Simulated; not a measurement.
**CdTe: from supercell energies to defect levels (H interstitial)**

Computed with DFT PBE, scalar-relativistic, plane waves, PAW. (420 eV cutoff, 2×2×2 k-mesh, shifted by half a step, Gaussian smearing of 0.01 eV, collinear spin in charge 0 alone)

Host crystal, relaxed:

```xyz
2
Lattice="0.0000 3.3096 3.3096 3.3096 0.0000 3.3096 3.3096 3.3096 0.0000" Properties=species:S:1:pos:R:3 pbc="T T T"
Cd    0.0000    0.0000    0.0000
Te    1.6548    1.6548    1.6548
```

The H interstitial was set at (0.750, 0.750, 0.750) of the host cell, in a supercell of 32 sites (1160 Å³), relaxed at fixed cell in each charge q. In charge -1 some atom moved by up to 0.5 Å, so the relaxed defect can differ in kind from the start: near the site, 4 Cd at 2.87 Å, 6 Te at 3.31 Å became 4 Cd at 2.36 Å (charge -1). The host's Kohn–Sham gap is 0.58 eV and its static dielectric constant 12.6 (mean). For each charge: the supercell's free energy over the neutral one with q electrons exchanged at the valence band top, F(q) − F(0) + qE_v; the image-charge term; and the term that aligns the potential far from the defect with the host's.

Spin-orbit coupling is left out, which matters for the bands and energies of heavy elements.

```json
{"q": "+1", "F(q) − F(0) + qE_v (eV)": "0.494", "image charge (eV)": "0.157", "alignment (eV)": "-0.079"}
{"q": "0", "F(q) − F(0) + qE_v (eV)": "0.000", "image charge (eV)": "0.000", "alignment (eV)": "0.000"}
{"q": "-1", "F(q) − F(0) + qE_v (eV)": "0.324", "image charge (eV)": "0.157", "alignment (eV)": "-0.083"}
```

Problem. Add the terms and find the levels between neighbouring charges, ε(q/q′) = [A(q′) − A(q)]/(q − q′), with and without the two corrections.

Solution. A(q): 0.572 eV for +1, 0.000 eV for 0, 0.398 eV for -1.
```json
{"level": "(+1/0)", "corrected (eV over E_v)": "-0.57", "uncorrected (eV)": "-0.49"}
{"level": "(0/-1)", "corrected (eV over E_v)": "0.40", "uncorrected (eV)": "0.32"}
```

As a check, a point charge in a simple cubic cell of this volume has q²αe²/(2εL) = 0.154 q² eV (e² = 14.40 eV Å, α = 2.837, L = 10.51 Å); the shape of the real cell can change it somewhat. The term grows as q², so it pushes donor levels down and acceptor levels up. The program doubts the alignment for q = -1, so levels beside it are uncertain by about that term.

Problem. Which of these charges is lowest with the Fermi level at the valence band top, at mid-gap and at the conduction band bottom?

Solution. The line A(q) + qE_F that lies lowest gives the charge: 0 at E_F = 0.00 eV, 0 at E_F = 0.29 eV, -1 at E_F = 0.58 eV. (+1/0) falls outside this Kohn–Sham gap, so the change of charge isn't reached within it; the real gap is usually wider and may hold a localised level, while a level that comes from a carrier in the host's bands only marks the band edge and moves with it. In charge +1 the cell has partly filled levels, from a carrier spread over the host's bands, a defect level that the small cell broadens into a band, or a degenerate defect level that the symmetric start can't split, so the levels beside it are doubtful. In charge +1 the extra carrier may sit in the host's bands, sampled away from their edge; a term of -0.46 eV would put the level beside it at that edge (it also undoes corrections that don't apply to a spread carrier) and isn't included above. Charges beyond those computed could lie lower near the band edges.

Problem. The neutral defect forms at 2.14 eV with atoms taken from and returned to the elements. What are the formation energies at those three Fermi levels, and what share of sites would hold the defect at 1200 K with E_F at mid-gap, if the host still stood at that temperature?

Solution. E_f = E_f(0) + A(q) + qE_F = 2.14, 2.14, 1.96 eV. In the dilute limit the share is exp(−E_f/k_BT) = exp(−2.142/0.1034) = 1.0×10⁻⁹, leaving out degeneracy and vibrational entropy. This is the H-rich limit; a poorer supply of H, or a competing compound of it, raises E_f. The small cell and the narrow Kohn–Sham gap leave errors of tenths of an eV or more, which change the share by orders of magnitude.

The clearest result is the response of the lattice to the added electron: the four Cd neighbours close in from 2.87 to 2.36 Å. This suggests a hydride-like centre, with a filled H 1s shell drawing in the surrounding cations. The contacts remain long for Cd–H bonds, so they are better read as electrostatic or weak multicentre attraction than as four ordinary covalent bonds.

The computed order of levels would make the neutral state stable over part of the gap. This disagrees with the usual behaviour of interstitial hydrogen in semiconductors, where the neutral state is typically bypassed in favour of a proton or a hydride. The likely cause is the starting site: a cage of Cd suits a hydride, whereas a proton prefers a bond centre or the electron density beside Te. The positive cell therefore probably describes a hole in the host near hydrogen rather than a well-bound proton. The results support a hydride-like local structure, but neither rule out donor behaviour nor establish a stable neutral charge state for hydrogen in CdTe.

Time and hardware: 7 of the runs behind this (inputs of 2 to 33 atoms) took 4.1 s to 1.9 min of wall time each (median 12 s), on 1 to 4 threads of Intel Xeon 6975P-C (Granite Rapids), where recorded. Among them: PBE single point (32 atoms), 12 s on 4 threads; PBE relaxation (3 runs, 33 atoms), 72 s to 1.9 min each on 4 threads. Launch command of the longest: `dft run input.yaml --threads 4 --pin off --max-ram 10240MiB --backend cpu --events-out ev --progress --plain --runs-dir out`. Each time covers all that its run computed. Some machines were shared with other jobs. The program was a development build.
